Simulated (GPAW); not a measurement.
TePb:

```
Pb Te
1.0
     4.00229    0.00000    0.00000
     0.00000    4.00229    0.00000
     0.00000    0.00000    4.00229
Pb Te
1 1
Direct
  0.00000 0.00000 0.00000
  0.50000 0.50000 0.50000
```

Measurements of this composition are mostly on another form, of space group No. 225.

- Program: GPAW 26.7.0
- Task: relaxation of cell and atoms
- Functional: PBEsol
- Dispersion: D3(BJ)
- Potentials or basis: PAW data sets generated in the run's folder for this functional
- Cutoff: 600 eV
- Basis: pw
- k mesh: 7 × 7 × 7
- Occupations: fermi-dirac, width 0.05 eV
- Spin: no spin polarisation

At the start: pressure -4.7 GPa; volume 32.05 Å³/atom.

Q: How do energy, volume and symmetry change on relaxing?

A: Over 6 steps the energy falls by 68.9 meV/atom and the volume is 28.01 Å³/atom (-12.6 %); space group Pm-3m (No. 221, to 0.05 Å).

The path:
| step | energy change (eV) | largest force (eV/Å) | pressure (GPa) | volume (Å³) |
| --- | --- | --- | --- | --- |
| 1 | 0.0000 | 0.0000 | -4.69 | 64.11 |
| 2 | -0.0366 | 0.0000 | -4.48 | 62.83 |
| 3 | 0.2005 | 0.0000 | 14.79 | 46.63 |
| 4 | -0.1322 | 0.0000 | -1.25 | 57.63 |
| 5 | -0.1374 | 0.0000 | -0.38 | 56.49 |
| 6 | -0.1379 | 0.0000 | 0.00 | 56.02 |

Final structure:
```
Pb Te
1.0
     3.82621    0.00000    0.00000
     0.00000    3.82621    0.00000
     0.00000    0.00000    3.82621
Pb Te
1 1
Direct
  0.00000 0.00000 0.00000
  0.50000 0.50000 0.50000
```

Caveat: the real-space grid changes only in steps as the cell moves; pairwise dispersion overbinds metals, which lowers pressure and volume.

Timing: the PBEsol+D3(BJ) cell relaxation behind this (2 atoms in its input) needed 94 s of wall time on one thread of Arm Neoverse V1. The host was shared with other jobs, which can slow a run.
